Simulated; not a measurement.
Computed with an electronic-structure code, DFT PBE, scalar-relativistic, plane waves, PAW. Settings: cutoff 420 eV, Γ-centred meshes spaced at most about 0.3 Å⁻¹, and about 0.25 Å⁻¹ or finer for metals (2π included), Gaussian smearing. No spin polarisation.

Each guess is relaxed in cell and atoms at zero pressure, on a coarse mesh first where it starts far from rest and then on a converged one. The steps can't lower the symmetry of the start, but it can rise. Energies are static (0 K, no zero-point motion).

Two unrelaxed guesses for LaSiRu:

A.

```xyz
6
Lattice="4.4427 0.0000 0.0000 -2.2213 3.8475 0.0000 0.0000 0.0000 6.9640" Properties=species:S:1:pos:R:3 pbc="T T T"
La    0.0000    0.0000    3.4820
La    0.0000    0.0000    0.0000
Si    2.2214    1.2825    1.4729
Si    2.2214    1.2825    5.4911
Ru    0.0000    2.5650    4.9540
Ru    0.0000    2.5650    2.0100
```

B.

```xyz
6
Lattice="4.4104 0.0000 0.0000 -2.2052 3.8195 0.0000 0.0000 0.0000 6.6187" Properties=species:S:1:pos:R:3 pbc="T T T"
La    0.0000    0.0000    0.0000
La    0.0000    0.0000    3.3094
Si    0.0000    2.5464    1.6547
Si    2.2052    1.2732    4.9641
Ru    0.0000    2.5464    4.9641
Ru    2.2052    1.2732    1.6547
```

Task: Do they relax into the same structure? If not, which is lower?

Result: No. B ends lower, by 52 meV/atom. A: P-6m2 at 19.8 Å³/atom → P-6m2 at 21.9 Å³/atom; B: P6_3/mmc at 18.6 Å³/atom → P6_3/mmc at 21.7 Å³/atom. Counting Si atoms around La and Ru (those within 1.25 times the shortest such distance or 1.15 times the sum of covalent radii), the end of A and the end of B both have La 6, Ru 3. End of A. Conventional cell: a = 4.146 Å, c = 4.408 Å. Around La lie 6 Si at 3.25 Å, 6 Ru at 3.25 Å, 6 La at 4.15 Å and 2 La at 4.41 Å; Si is surrounded by 3 Ru at 2.39 Å and 6 La at 3.25 Å; around Ru lie 3 Si at 2.39 Å and 6 La at 3.25 Å. End of B. Conventional cell: a = 4.136 Å, c = 8.798 Å. Around La lie 6 Ru at 3.25 Å, 6 Si at 3.25 Å, 6 La at 4.14 Å and 2 La at 4.40 Å; Si has 3 Ru at 2.39 Å and 6 La at 3.25 Å; Ru has 3 Si at 2.39 Å and 6 La at 3.25 Å.

Cells without such a test can be saddle points. Shaken at random and relaxed again, the end of A came back. Neither end is the lowest form computed: that has space group P4/nmm (No. 129), is reached from a Materials Project cell and lies 141 meV/atom below the better end. Some candidate types were left out of the draw beforehand, so a known form may be missing.
